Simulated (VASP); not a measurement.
The system is LiHg.

```xyz
2
Lattice="3.2870 0.0000 0.0000 0.0000 3.2870 0.0000 0.0000 0.0000 3.2870" Properties=species:S:1:pos:R:3 pbc="T T T"
Hg    1.6435    1.6435    1.6435
Li    0.0000    0.0000    0.0000
```

* Program: VASP 6.6.1
* Task: single point
* Functional: PBE
* Potentials or basis: VASP PAW PBE potentials, release 64 (Hg, Li_sv)
* Cutoff: 520 eV
* k mesh: 8 × 8 × 8
* Occupations: fermi-dirac, width 0.05 eV
* Spin: no spin polarisation

On this cell: largest force zero by symmetry; band gap on the k mesh none (metal or under the smearing width).

The same run follows on a disturbed copy (atoms moved at random, drawn with an rms of 0.05 Å):

```
Hg Li
1.0
     3.28700    0.00000    0.00000
     0.00000    3.28700    0.00000
     0.00000    0.00000    3.28700
Hg Li
1 1
Direct
  0.50996 0.50793 0.51465
  0.98446 0.99855 0.98433
```

What does the disturbed cell give?

The energy (extrapolated to zero smearing) moves by +7.9 meV/atom; largest force 0.239 eV/Å; band gap on the k mesh none (metal or under the smearing width).

Forces in eV/Å, atoms in the order of the input:
```
Hg  -0.150 -0.056 -0.177
Li   0.150  0.056  0.177
```

Of two timed runs behind this (PBE single point; inputs of 2 atoms), the shorter took 7.7 s of wall time and the longer 38 s, on one MPI rank of AMD EPYC 9R45 (Zen 5). Launch command: `mpirun -np 1 vasp_std > vasp.out`. The hosts were shared with other jobs, which can slow a run.
